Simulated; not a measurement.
Point defect: S interstitial in MoS$_{2}$

Theory: DFT PBE, scalar-relativistic, plane waves, PAW. (420 eV cutoff, 2×2×2 k-mesh, shifted by half a step, Gaussian smearing of 0.01 eV, collinear spin in charge -1 alone)

Host crystal, relaxed:

```
Mo S
1.0
     1.59259    0.91948    7.43833
    -1.59259    0.91948    7.43833
     0.00000   -1.83896    7.43833
Mo S
1 2
Direct
  0.99978 0.99978 0.99978
  0.40313 0.40313 0.40313
  0.26309 0.26309 0.26309
```

Supercell of 39 atoms, rows in host cell vectors: -2 -1 2; -1 2 -2; 2 -2 -1. Atoms relax at the host's cell from a start displaced at random by 0.06 Å near the defect, so other minima may exist. The cell is small, so energies carry finite-size errors of tenths of an eV. The host's Kohn–Sham gap is 1.45 eV. Atoms are taken from and returned to the elements' standard states. Charged cells are corrected for image charges with the computed static dielectric tensor (mean 9.7) and aligned with the host's potential at far atoms (alignment terms reach 1.08 eV). No band-filling term is added, and the Fermi level counts from the host's valence band top.

Defect: S interstitial at (0.500, 0.531, 0.531) of the host cell.

Problem. What is the formation energy of the neutral defect?

Solution. 1.32 eV.

Problem. Does the neutral defect carry a moment, and how do its surroundings relax?

Solution. The neutral run had no spin polarisation, so a moment wasn't tested. The nearest neighbours before are 2 S at 2.48 Å, 1 S at 2.54 Å, 1 S at 2.63 Å; after relaxation the atoms near the site are 1 S at 1.94 Å; the largest move is 0.81 Å.

Problem. Charges 0, -1, -2 were computed. Which is stable where in the gap?

Solution. Among the charges computed the stable one is 0 at the valence band top and stays so across the gap. In charge -1, -2 the extra carrier would gain by moving to a band edge of the host, so it isn't bound in the gap. Other sites of the defect weren't tried. Levels between neighbouring charges: (0/-1) 1.66 eV, (-1/-2) 1.76 eV.

Run times: 6 of the runs behind this took 3.3 s to 5.8 min of wall time each (median 2.1 min), on 1 to 10 threads of various AMD EPYC and Intel Xeon processors (where recorded). Among them: PBE single point (39 atoms), 65 s on 4 threads; PBE relaxation (3 runs, 40 atoms), 3.2 to 5.8 min each on 4 threads. Launch command of the longest: `dft run input.yaml --threads 4 --pin off --max-ram 10240MiB --backend cpu --events-out ev --progress --plain --runs-dir out`. This isn't a like-for-like benchmark. Some machines were shared with other jobs. The program was a development build.
